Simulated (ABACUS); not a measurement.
# ZrSe2 (P-3m1) in ABACUS: settings compared, part 2 of 2

ABACUS 3.10.1. The steps go on from the part before.

## 4. Single point, PBE (atoms moved at random, drawn with an rms of 0.05 Å)

INPUT

```
INPUT_PARAMETERS
suffix              ZrSe2
calculation         scf
basis_type          lcao
pseudo_dir          ./
orbital_dir         ./
symmetry            1
dft_functional      pbe
ecutwfc             100
pseudo_rcut         10
nspin               1
nbands              27
ks_solver           genelpa
smearing_method     fd
smearing_sigma      0.00367493
scf_thr             1e-07
scf_nmax            100
mixing_type         broyden
mixing_beta         0.7
cal_force           1
cal_stress          1
out_mul             1
```

STRU

```
ATOMIC_SPECIES
Zr 91.2240 Zr.upf
Se 78.9710 Se.upf

NUMERICAL_ORBITAL
Zr_confined-atom_8au_3s2p2d1f.orb
Se_confined-atom_7au_2s2p2d.orb

LATTICE_CONSTANT
1.8897261246

LATTICE_VECTORS
3.7980000000 0.0000000000 0.0000000000
-1.8990000000 3.2891644836 0.0000000000
0.0000000000 0.0000000000 6.1920000000

ATOMIC_POSITIONS
Direct

Zr
0.0
1
0.0094260000 -0.0003370000 -0.0001590000 1 1 1

Se
0.0
2
0.6695530000 0.3272160000 0.7484490000 1 1 1
0.3383270000 0.6753930000 0.2517990000 1 1 1
```

KPT

```
K_POINTS
0
Gamma
8 8 5 0 0 0
```

Potentials or basis: PseudoDojo NC SR 0.4.1 PBE standard, DZP LCAO (the cutoffs set its grid).

Started as:

```bash
$ OMP_NUM_THREADS=1 mpirun -np 4 abacus > log
```

running log:

```text
ABACUS v3.10.1

               Atomic-orbital Based Ab-initio Computation at UStc

 ------------------------------------------------------------------------------------

 READING GENERAL INFORMATION
                           global_out_dir = OUT.ZrSe2/
                           global_in_card = INPUT
                               pseudo_dir = ./
                              orbital_dir = ./
                                    DSIZE = 4
                                    GSIZE = 1

 READING UNITCELL INFORMATION
                                    ntype = 2
                  lattice constant (Bohr) = 1.88973
              lattice constant (Angstrom) = 1

 READING ATOM TYPE 1
                               atom label = Zr
[... 400 lines left out ...]
       5       -37.8244     0.00625000
       6       -37.8242     0.00625000
[... 164 lines left out ...]
      26        13.0076    8.16303e-35
      27        13.4604    9.53296e-39

[... levels at 156 further k points ...]

 correction force for each atom along direction 1 is -5.04803e-07
 correction force for each atom along direction 2 is 1.00214e-06
 correction force for each atom along direction 3 is -1.91123e-06
------------------------------------------------------------------------------------------
 TOTAL-FORCE (eV/Angstrom)
------------------------------------------------------------------------------------------
                       Zr1        -0.0849856395         0.0174883341         0.0115930936
                       Se1        -0.0261635125         0.1483345225        -0.3102715930
                       Se2         0.1111491520        -0.1658228566         0.2986784993
------------------------------------------------------------------------------------------

----------------------------------------------------------------
 TOTAL-STRESS (KBAR)
----------------------------------------------------------------
        19.3470802628        -1.5651386314         4.2942982481
        -1.5651386314        11.8265362529        -9.7780956514
         4.2942982481        -9.7780956514        31.1367854384
----------------------------------------------------------------
 TOTAL-PRESSURE: 20.770134 KBAR

 --------------------------------------------
 !FINAL_ETOT_IS -7979.2897123924831249 eV
 --------------------------------------------
```

Results:

```yaml
Free_energy: -7979.2897 eV
Pressure: 2.1 GPa
Largest_force: 0.359 eV/Å
Band_gap_on_the_k_mesh: 0.36 eV, indirect (least direct gap 1.02 eV)
Mulliken_charges: Zr +0.59; Se -0.29, -0.30 e
```

Forces in eV/Å, atoms in the order of the input:
```
Zr  -0.085  0.017  0.012
Se  -0.026  0.148 -0.310
Se   0.111 -0.166  0.299
```

Caveat: the atomic orbitals were generated for these runs and aren't a published set; Mulliken charges move with the basis; an odd mesh through Γ misses points on the zone boundary, where band edges often lie; the basis of atomic orbitals isn't converged, which shifts pressures, moduli and gaps.

## 5. Single point, PBE

INPUT is that of step 4.

STRU

```
ATOMIC_SPECIES
Zr 91.2240 Zr.upf
Se 78.9710 Se.upf

NUMERICAL_ORBITAL
Zr_confined-atom_8au_4s3p3d1f.orb
Se_confined-atom_7au_3s3p3d1f.orb

LATTICE_CONSTANT
1.8897261246

LATTICE_VECTORS
3.7980000000 0.0000000000 0.0000000000
-1.8990000000 3.2891644836 0.0000000000
0.0000000000 0.0000000000 6.1920000000

ATOMIC_POSITIONS
Direct

Zr
0.0
1
0.0000000000 0.0000000000 0.0000000000 1 1 1

Se
0.0
2
0.6666666667 0.3333333333 0.7500000000 1 1 1
0.3333333333 0.6666666667 0.2500000000 1 1 1
```

KPT is that of step 4.

Potentials or basis: PseudoDojo NC SR 0.4.1 PBE standard, TZDP LCAO (the cutoffs set its grid).

Started as:

```bash
$ OMP_NUM_THREADS=1 mpirun -np 4 abacus > log
```

The run converged. Its results:

| Property | Result |
| --- | --- |
| Free energy | -7979.3908 eV |
| Pressure | 2.2 GPa |
| Largest force | 0.347 eV/Å |
| Band gap on the k mesh | 0.40 eV, indirect (least direct gap 1.05 eV) |
| Mulliken charges | Zr +0.59; Se -0.30 e |

Forces on the atoms (eV/Å):
```
Zr   0.000  0.000  0.000
Se   0.000  0.000 -0.347
Se   0.000  0.000  0.347
```

Stress tensor (GPa, compression positive):
```
1.63 0.00 0.00
0.00 1.63 0.00
0.00 0.00 3.37
```

Levels at points of the mesh, in eV from the valence-band top:
| k point | band 20 | band 21 | band 22 | band 23 | band 24 | band 25 |
| --- | --- | --- | --- | --- | --- | --- |
| (0.00, 0.00, 0.00) | -0.06 | -0.06 | 0.00 | 1.05 | 1.05 | 1.58 |
| (0.50, 0.50, 0.00) | -2.51 | -2.13 | -1.37 | 0.57 | 2.51 | 2.85 |

Caveat: the atomic orbitals were generated for these runs and aren't a published set; Mulliken charges move with the basis; an odd mesh through Γ misses points on the zone boundary, where band edges often lie; this functional lacks dispersion, which binds the layers, so the pressure and a relaxed spacing across them are unreliable; the basis of atomic orbitals isn't converged, which shifts pressures, moduli and gaps.

## 6. Summary

| level | potentials or basis | cell | k mesh | cutoff (eV) | SCF threshold on the density | eigensolver | gap on the mesh (eV) | pressure (GPa) | largest force (eV/Å) |
| --- | --- | --- | --- | --- | --- | --- | --- | --- | --- |
| PBEsol | GBRV ultrasoft 1.5 PBE, plane waves | as given | 6 × 6 × 4 | 544 | 1e-08 | dav | 0.31 | -1.0 | 0.10 |
| PBE | PseudoDojo NC SR 0.4.1 PBE standard, DZP LCAO (the cutoffs set its grid) | as given | 8 × 8 × 5 | 1361 | 1e-07 | genelpa | 0.41 | 2.5 | 0.40 |
| PBE | PseudoDojo NC SR 0.4.1 PBE standard, DZP LCAO (the cutoffs set its grid) | atoms moved at random, drawn with an rms of 0.05 Å | 8 × 8 × 5 | 1361 | 1e-07 | genelpa | 0.36 | 2.1 | 0.36 |
| PBE | PseudoDojo NC SR 0.4.1 PBE standard, TZDP LCAO (the cutoffs set its grid) | as given | 8 × 8 × 5 | 1361 | 1e-07 | genelpa | 0.40 | 2.2 | 0.35 |

Alike in all rows: task single point; no spin polarisation; smearing fermi-dirac 0.05 eV.

Caveats: this functional lacks dispersion, which binds the layers, so the pressure and a relaxed spacing across them are unreliable (some runs); the atomic orbitals were generated for these runs and aren't a published set (some runs); an odd mesh through Γ misses points on the zone boundary, where band edges often lie (some runs); the basis of atomic orbitals isn't converged, which shifts pressures, moduli and gaps (some runs); the potentials were made for another functional, which shifts forces and pressure (some runs).

Total energies depend on the potentials used, so only differences within one code and one set of settings carry meaning.

## 7. Comparison with measurements

Step 2. A measured gap of ZrSe2 is 1.2 eV (indirect; quoted in “Stress-Tuned Optical Transitions in Layered 1T-MX2 (M= Hf, Zr, Sn; X= S, Se) Crystals”, 2022, arxiv:2210.12074); the calculated 0.31 eV misses it by -0.89 eV. Spin-orbit coupling on Se, Zr is left out. The value is that of PBEsol on a finite k mesh, which can miss the band edges, without temperature or zero-point motion. Semilocal functionals fall short of measured gaps as a rule.

Step 3. The gap isn't set beside the deposited one, since this odd mesh misses points on the zone boundary.

Step 5. The gap isn't set beside the deposited one, since this odd mesh misses points on the zone boundary.
